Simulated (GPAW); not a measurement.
Runs of GPAW 26.7.0 on MoS2. Symmetry: P-3m1, No. 164, trigonal system. The conventional cell has a = 3.227 Å, b = 3.227 Å, c = 6.312 Å, α = 90.00°, β = 90.00°, γ = 120.00°. Around Mo (site symmetry -3m) lie 6 S at 2.42 Å. S (site symmetry 3m) is surrounded by 3 Mo at 2.42 Å. Measurements of this composition are mostly on another form, of space group No. 194.

```csv
task,level,potentials or basis,spin,cell,k mesh,cutoff (eV),smearing,maxiter,band path,band points,spin axis theta (degrees),spin axis phi (degrees),other keys,mesh quality,gap on the mesh (eV),pressure (GPa),relaxed volume (Å³/atom),largest force (eV/Å)
band structure,LDA,"the program's PAW data sets (release 1.2.1) made for this functional, pw","SOC, no magnetisation",as given,7 × 7 × 3,600,fermi-dirac 0.05 eV,150,"GMKGALHA,LM,KH",60,54.7,45,-,not flagged,-,-6.1,-,0.22
relaxation of cell and atoms,PBEsol+D4,"PAW data sets generated in the run's folder for this functional, pw",off,relaxed to 2 GPa,7 × 7 × 3,600,fermi-dirac 0.05 eV,150,-,-,-,-,-,not flagged,none,2.0,-,-
Fermi surface,LDA,"PAW data sets generated in the run's folder for this functional, pw",off,as given,6 × 6 × 3,510,fermi-dirac 0.01 eV,75,-,-,-,-,"several, not listed",coarse,none,-6.4,-,0.23
relaxation of cell and atoms,RPBE+D3(BJ),"the program's PAW data sets (release 1.2.1) made for this functional, pw",off,relaxed,9 × 9 × 4,600,fermi-dirac 0.05 eV,150,-,-,-,-,-,not flagged,none,-0.1,13.72,0.01
relaxation of cell and atoms,BLYP,"PAW data sets generated in the run's folder for this functional, pw",off,relaxed,9 × 9 × 4,600,fermi-dirac 0.05 eV,150,-,-,-,-,-,not flagged,none,0.0,(b),-
band structure,LDA,"the program's PAW data sets (release 1.2.1) made for this functional, newer versions, pw",off,as given,7 × 7 × 3,600,fermi-dirac 0.05 eV,150,"GMKGALHA,LM,KH",100,-,-,-,not flagged,-,-6.1,-,0.22
relaxation of cell and atoms,PBEsol+D4,"PAW data sets generated in the run's folder for this functional, pw",off,relaxed,9 × 9 × 4,600,fermi-dirac 0.05 eV,150,-,-,-,-,-,not flagged,none,0.0,(a),0.01
relaxation of cell and atoms,LDA,"the program's PAW data sets (release 1.2.1) made for this functional, pw",off,relaxed,7 × 7 × 3,600,fermi-dirac 0.05 eV,150,-,-,-,-,-,not flagged,none,-0.1,16.39,0.01
relaxation of cell and atoms,PBEsol+D3,"PAW data sets generated in the run's folder for this functional, pw",off,relaxed,7 × 7 × 3,600,fermi-dirac 0.05 eV,150,-,-,-,-,-,not flagged,none,0.2,16.15,0.05
band structure,BLYP,"PAW data sets generated in the run's folder for this functional, pw",off,as given,9 × 9 × 4,600,fermi-dirac 0.05 eV,150,"GMKGALHA,LM,KH",100,-,-,-,not flagged,-,7.2,-,0.59
electron localisation function,LDA,"PAW data sets generated in the run's folder for this functional, pw",off,as given,6 × 6 × 3,510,fermi-dirac 0.01 eV,150,-,-,-,-,-,coarse,none,-6.4,-,0.23
```

Problem. Fill in the values left out.

Solution. (a) 16.25; (b) 26.20.

Caveats: some runs use coarse meshes; the real-space grid changes only in steps as the cell moves (some runs); the volume moved by over 15 % at a fixed basis, so the end points are rough (some runs); the cutoff is short for stress and forces, so pressures can be off by a GPa or more (some runs); spin-orbit coupling was added after a scalar SCF, so levels and gaps hold it while energy, forces, pressure and moments don't (some runs); this program's spin-orbit splittings come out too wide for heavy elements (some runs); this functional lacks dispersion, which binds the layers, so the pressure and a relaxed spacing across them are unreliable, and here the layers came unbound (some runs); this functional lacks dispersion, which binds the layers, so the pressure and a relaxed spacing across them are unreliable (some runs).

A k mesh can miss the band edges, and rows without SOC leave out spin-orbit coupling on Mo.

A gap of «none» marks a metal or a gap under the smearing width.

Runs at the PBE level aren't shown here.

Timing: 11 timed runs behind this took 16 s to 19 min of wall time each (median 85 s), on one thread of various AMD EPYC and Arm Neoverse processors. Of these: LDA band structure (2 runs), 16 to 24 s each; PBEsol+D3 cell relaxation, 74 s; LDA cell relaxation, 85 s; PBEsol+D4 cell relaxation (2 runs), 2.6 to 13 min each; BLYP cell relaxation, 12 min; RPBE+D3(BJ) cell relaxation, 19 min. The times give a sense of scale, and aren't a controlled comparison. The hosts were shared with other jobs, which can slow a run.
